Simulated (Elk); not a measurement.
**TlI under changes of volume**

One of the cells (36.991 Å³/atom); the others are scaled copies at fixed shape and fractional positions:

```
Tl I
1.0
     4.19800    0.00000    0.00000
     0.00000    4.19800    0.00000
     0.00000    0.00000    4.19800
Tl I
1 1
Direct
  0.00000 0.00000 0.00000
  0.50000 0.50000 0.50000
```

| Quantity | Value |
| --- | --- |
| Program | Elk 11.2.3 (patched build) |
| Functional | PBEsol |
| Potentials or basis | APW+lo converged |
| rgkmax | 10 |
| k mesh | 6 × 6 × 6 |
| Occupations | fermi-dirac, width 0.05 eV |
| Spin | no spin polarisation |

```csv
volume (Å³/atom),energy over the lowest point (meV/atom),gap on the mesh (eV)
34.772,0.88,1.28
35.511,0.00,1.37
36.251,1.31,1.45
36.991,4.55,1.52
37.731,9.44,1.59
38.471,?,?
39.211,23.49,1.71
```

What does the run at 38.471 Å³/atom give?

Energy over the lowest point 15.79 meV/atom; gap on the mesh 1.65 eV.

Worked out: A Birch-Murnaghan fit of order 3 (a polynomial in V^(-2/3)) to the other rows has its minimum at 35.42 Å³/atom with B0 = V·E''(V) = 23 GPa and B' = 5.3. It gives 15.83 meV/atom at 38.471 Å³/atom, against the run's 15.79. A parabola through the other rows of the gap, of slope 3.1 eV per unit of ln V there, gives 1.65 eV, against the run's 1.65.

Energies are extrapolated to zero smearing.

Caveats: spin-orbit coupling is left out, which as a rule narrows the gap of such compounds by several tenths of an eV; some core charge leaks from the spheres.

A mesh can miss the band edges.

Timing: 7 timed runs behind this (PBEsol equation of state; inputs of 2 atoms) needed 32 to 38 s of wall time each (median 35 s), on 2 threads of Arm Neoverse V2. Launch command: `OMP_NUM_THREADS=2 elk`. The hosts were shared with other jobs, which can slow a run.
